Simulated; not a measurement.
Runs of the program on TePd. Symmetry: P6_3/mmc, No. 194, hexagonal system. The conventional cell has a = 4.152 Å, b = 4.152 Å, c = 5.672 Å, α = 90.00°, β = 90.00°, γ = 120.00°. Te (site symmetry -6m2) is surrounded by 6 Pd at 2.79 Å. Pd (site symmetry -3m) has 6 Te at 2.79 Å and 2 Pd at 2.84 Å as nearest neighbours.

| task | level | U | gap on the mesh (eV) | pressure (GPa) |
| --- | --- | --- | --- | --- |
| density of states | PBEsol+U | Pd d U = 6 eV | none | -0.4 |
| band structure | PBEsol | - | - | -0.7 |
| band structure | r2SCAN | - | - | (a) |
| density of states | PBEsol+U | Pd d U = 2 eV | none | (b) |
| density of states | PBEsol+U | Pd d U = 8 eV | none | 0.0 |
| band structure | LDA | - | - | -3.4 |
| density of states | PBEsol | - | none | -0.7 |
| density of states | PBEsol+U | Pd d U = 4 eV | none | -0.7 |

Alike in all rows: potentials or basis all-electron LAPW, scalar-relativistic; no spin polarisation; cell as given; k mesh 7 × 7 × 5; cutoff (eV) 237; smearing fermi-dirac 0.05 eV; basis error allowed 0.002 eV/atom.

Task: Estimate the missing entries.

Result: (a) 3.0; (b) -0.8.

Caveats: the density of states is complete only up to the lowest level of the last band computed (some runs); U is the effective U less J, on atomic orbitals that reach past the spheres (some runs); U without spin polarisation on a metal has little footing (some runs); the U is typed as a test and isn't derived for this compound (some runs); spin-orbit coupling is left out, which moves the levels of the heavy elements (some runs).

A k mesh can miss the band edges, and the runs leave out spin-orbit coupling on Pd, Te.

A gap of «none» marks a metal or a gap under the smearing width.

Timing: 8 timed runs behind this (inputs of 4 atoms) took 5.2 to 31 s of wall time each (median 7.2 s), on 2 threads of AMD EPYC 9R45 (Zen 5) or Arm Neoverse V1. For example: LDA band structure, 28 s; PBEsol band structure, 28 s; r2SCAN band structure, 31 s. Launch command: `dft run input.yaml --threads 2 --pin off --max-ram 8192MiB --backend cpu --events-out ev --progress --plain --runs-dir out`. Each time covers all that its run computed. The hosts were shared, and the program was a development build.
